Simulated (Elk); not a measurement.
# BP (F-43m) in Elk: further runs, part 2 of 2

Elk 11.2.3 (patched build). Earlier steps stand in the parts before.

## Step 3: Band structure, TB-mBJ

The input, elk.in:

```
tasks
  0
  21

xctype
  100 208 12

rgkmax
  8.0

gmaxvr
  14.0

lmaxapw
  9

lmaxo
  8

nrmtscf
  1.5

nempty
  8

epsengy
  1e-05

maxscl
  120

stype
  3

swidth
  0.001837466

mixtype
  1

beta0
  0.15

metagga
  .true.

plot1d
  10 80
  0.0 0.0 0.0
  0.5 0.0 0.5
  0.5 0.25 0.75
  0.375 0.375 0.75
  0.0 0.0 0.0
  0.5 0.5 0.5
  0.625 0.25 0.625
  0.5 0.25 0.75
  0.5 0.5 0.5
  0.375 0.375 0.75

sppath
  './'

avec
  0.00000000000 4.28778857678 4.28778857678
  4.28778857678 0.00000000000 4.28778857678
  4.28778857678 4.28778857678 0.00000000000

atoms
  2
  'P.in'
  1
  0.7500000000 0.7500000000 0.7500000000   0.000 0.000 0.000
  'B.in'
  1
  0.0000000000 0.0000000000 0.0000000000   0.000 0.000 0.000

ngridk
  10 10 10
```

The input, P.in:

```
 'P'                                        : spsymb
 'phosphorus'                               : spname
  -15.0000                                  : spzn
   56461.71230                              : spmass
  0.516398E-06    1.9000    39.7177    400    : rminsp, rmt, rmaxsp, nrmt
   7                                        : nstsp
   1   0   1   2.00000  T                   : nsp, lsp, ksp, occsp, spcore
   2   0   1   2.00000  T
   2   1   1   2.00000  T
   2   1   2   4.00000  T
   3   0   1   2.00000  F
   3   1   1   1.00000  F
   3   1   2   2.00000  F
   1                                        : apword
    0.1500   0  F                           : apwe0, apwdm, apwve
   0                                        : nlx
  4    : nlorb
   0   2                                    : lorbl, lorbord
    0.1500   0  F                           : lorbe0, lorbdm, lorbve
    0.1500   1  F
   1   2                                    : lorbl, lorbord
    0.1500   0  F                           : lorbe0, lorbdm, lorbve
    0.1500   1  F
   0   2                                    : lorbl, lorbord
    0.1500   0  F                           : lorbe0, lorbdm, lorbve
   -0.5151   0  T
   2   2
    0.3000   0  F
    0.3000   1  F
```

The input, B.in:

```
 'B'                                        : spsymb
 'boron'                                    : spname
  -5.00000                                  : spzn
   19707.24742                              : spmass
  0.894427E-06    1.5600    45.4840    300    : rminsp, rmt, rmaxsp, nrmt
   3                                        : nstsp
   1   0   1   2.00000  T                   : nsp, lsp, ksp, occsp, spcore
   2   0   1   2.00000  F
   2   1   1   1.00000  F
   1                                        : apword
    0.1500   0  F                           : apwe0, apwdm, apwve
   0                                        : nlx
   2                                        : nlorb
   0   2                                    : lorbl, lorbord
    0.1500   0  F                           : lorbe0, lorbdm, lorbve
    0.1500   1  F
   1   2                                    : lorbl, lorbord
    0.1500   0  F                           : lorbe0, lorbdm, lorbve
    0.1500   1  F
```

Potentials or basis: APW+lo.

Started as:

```
$ OMP_NUM_THREADS=4 elk
```

INFO.OUT:

```text
┌─────────────────────────┐
│ Elk code version 11.2.3 │
└─────────────────────────┘

All units are atomic (Hartree, Bohr, etc.)

┌─────────────────────────────────────────────────┐
│ Ground-state run starting from atomic densities │
└─────────────────────────────────────────────────┘

Lattice vectors :
   0.000000000       4.287788577       4.287788577
   4.287788577       0.000000000       4.287788577
   4.287788577       4.287788577       0.000000000

Reciprocal lattice vectors :
 -0.7326836660      0.7326836660      0.7326836660
  0.7326836660     -0.7326836660      0.7326836660
  0.7326836660      0.7326836660     -0.7326836660

Unit cell volume      :    157.6631083
Brillouin zone volume :    1.573292675

Muffin-tin inner radius fraction :   0.1000000000E-01

Nuclei treated as point charges

Species : 1 (P)
 parameters loaded from : P.in
 name : phosphorus
 nuclear charge    :   -15.00000000
 electronic charge :    15.00000000
 atomic mass :    56461.71230
 muffin-tin radius :    1.900000000
 number of radial points in muffin-tin :   1197
 inner part over the whole radius :   0.9953058850E-02
 number on inner part of muffin-tin    :    781
 approximate nuclear radius :   0.6081821256E-04
 number of mesh points to nuclear radius :    263
 atomic positions (lattice), magnetic fields (Cartesian) :
  1 :   0.00000000  0.00000000  0.00000000    0.00000000  0.00000000  0.00000000

Species : 2 (B)
 parameters loaded from : B.in
 name : boron
 nuclear charge    :   -5.000000000
 electronic charge :    5.000000000
 atomic mass :    19707.24742
 muffin-tin radius :    1.560000000
 number of radial points in muffin-tin :    897
 inner part over the whole radius :   0.9860464946E-02
 number on inner part of muffin-tin    :    580
 approximate nuclear radius :   0.4534157419E-04
[... 125 lines left out ...]
 sum of occupied eigenvalues :     -214.84699860220
 electron kinetic            :      369.00935271478
 core electron kinetic       :      356.72469089151
 Coulomb                     :     -716.11080896716
 Coulomb potential           :     -536.36129130754
 nuclear-nuclear             :     -73.843771214256
 electron-nuclear            :     -749.39858435787
 Madelung                    :     -447.93016331339
 xc potential                :     -47.495060009434
 exchange                    :      0.0000000000000
 correlation                 :      0.0000000000000
 electron entropic           :    -0.35621455238992E-11
 total energy                :     -347.10145625239
[... 10 lines left out ...]
 core                        :    12.00000000
 valence                     :    8.000000000
 interstitial                :    3.487189135
 muffin-tins (core leakage)
  species : 1 (P)
   atom 1                    :    12.82902335     (  0.1072668757E-02)
  species : 2 (B)
   atom 1                    :    3.683787520     (  0.2470779829E-03)
 total in muffin-tins        :    16.51281086
 total calculated charge     :    19.99873322
 total charge                :    20.00000000
 error                       :   0.1266783553E-02

Tran-Blaha '09 constant c :    1.211024201

RMS change in Kohn-Sham potential (target) :    33.67806236     (   1000000.000    )
Absolute change in total energy (target)   :   0.7945678965     (  0.1000000000E-05)

[... 14 loops left out; their totals and residuals stand in TOTENERGY.OUT and RMSDVS.OUT ...]

┌──────────────────┐
│ Loop number : 17 │
└──────────────────┘

Energies :
 Fermi                       :     0.32183233564773
 sum of occupied eigenvalues :     -201.86668842251
 electron kinetic            :      369.26792605146
 core electron kinetic       :      357.90895166186
 Coulomb                     :     -708.81129124754
 Coulomb potential           :     -533.52894805150
 nuclear-nuclear             :     -73.843771214256
 electron-nuclear            :     -737.76516635092
 Madelung                    :     -442.04681722179
 xc potential                :     -37.605666422472
 exchange                    :      0.0000000000000
 correlation                 :      0.0000000000000
 electron entropic           :    -0.45268800770362E-11
 total energy                :     -339.54336519609
[... 10 lines left out ...]
 core                        :    12.00000000
 valence                     :    8.000000000
 interstitial                :    3.980683138
 muffin-tins (core leakage)
  species : 1 (P)
   atom 1                    :    12.56977950     (  0.1647941501E-02)
  species : 2 (B)
   atom 1                    :    3.449537366     (  0.3015237146E-03)
 total in muffin-tins        :    16.01931686
 total calculated charge     :    19.99809112
 total charge                :    20.00000000
 error                       :   0.1908884296E-02

Tran-Blaha '09 constant c :    1.169848828

RMS change in Kohn-Sham potential (target) :   0.1652485522E-02 (   1000000.000    )
Absolute change in total energy (target)   :   0.4641632358E-06 (  0.1000000000E-05)

Convergence targets achieved

┌──────────────────┐
│ Loop number : 18 │
└──────────────────┘

Energies :
 Fermi                       :     0.32183233587729
 sum of occupied eigenvalues :     -201.86668839307
 electron kinetic            :      369.26792609881
 core electron kinetic       :      357.90895172857
 Coulomb                     :     -708.81129122833
 Coulomb potential           :     -533.52894806351
 nuclear-nuclear             :     -73.843771214256
 electron-nuclear            :     -737.76516630172
 Madelung                    :     -442.04681719657
 xc potential                :     -37.605666428370
 exchange                    :      0.0000000000000
 correlation                 :      0.0000000000000
 electron entropic           :    -0.45268806929804E-11
 total energy                :     -339.54336512953
[... 10 lines left out ...]
 core                        :    12.00000000
 valence                     :    8.000000000
 interstitial                :    3.980683143
 muffin-tins (core leakage)
  species : 1 (P)
   atom 1                    :    12.56977949     (  0.1647941502E-02)
  species : 2 (B)
   atom 1                    :    3.449537368     (  0.3015237138E-03)
 total in muffin-tins        :    16.01931686
 total calculated charge     :    19.99809112
 total charge                :    20.00000000
 error                       :   0.1908884296E-02

Tran-Blaha '09 constant c :    1.169848828

┌──────────────────────────────┐
│ Self-consistent loop stopped │
└──────────────────────────────┘

Warning : core states of species 1 leak from the muffin-tin :   0.1647941502E-02

Warning : core states of species 2 leak from the muffin-tin :   0.3015237138E-03

Wrote STATE.OUT
```

BANDLINES.OUT:

```text
0.000000000      -1.593117795
   0.000000000       2.406894303

  0.7326836660      -1.593117795
  0.7326836660       2.406894303

   1.099025499      -1.593117795
   1.099025499       2.406894303

   1.358068293      -1.593117795
   1.358068293       2.406894303

   2.135196676      -1.593117795
   2.135196676       2.406894303

   2.769719344      -1.593117795
   2.769719344       2.406894303

   3.218394625      -1.593117795
   3.218394625       2.406894303

   3.477437420      -1.593117795
   3.477437420       2.406894303

   3.995523008      -1.593117795
   3.995523008       2.406894303

   4.444198290      -1.593117795
   4.444198290       2.406894303
```

Run time: 47 s. Hardware: 4 threads of Intel Xeon Platinum 8375C at 2.90GHz (Ice Lake), shared host; peak memory 0.16 GiB.

Results:

- Band gap on the k mesh: 1.93 eV, indirect (least direct gap 4.18 eV)
- Band gap along the path: 1.92 eV, indirect (least direct gap 4.18 eV)

Levels at the corners of the path, in eV from the valence-band top:
| point | band 2 | band 3 | band 4 | band 5 | band 6 | band 7 |
| --- | --- | --- | --- | --- | --- | --- |
| Γ | 0.00 | 0.00 | 0.00 | 4.18 | 4.18 | 4.18 |
| X | -8.51 | -3.89 | -3.89 | 1.99 | 2.41 | 13.30 |
| W | -8.05 | -5.31 | -5.14 | 5.90 | 7.29 | 8.17 |
| K | -8.10 | -5.85 | -3.30 | 2.85 | 6.64 | 10.72 |
| Γ | 0.00 | 0.00 | 0.00 | 4.18 | 4.18 | 4.18 |
| L | -8.76 | -1.63 | -1.63 | 4.46 | 5.41 | 5.41 |
| U | -8.10 | -5.85 | -3.30 | 2.85 | 6.64 | 10.72 |
| W | -8.05 | -5.31 | -5.14 | 5.90 | 7.29 | 8.17 |
| L | -8.76 | -1.63 | -1.63 | 4.46 | 5.41 | 5.41 |
| K | -8.10 | -5.85 | -3.30 | 2.85 | 6.64 | 10.72 |

Caveat: this is a model potential without an energy functional, so only levels have meaning; some core charge leaks from the spheres.
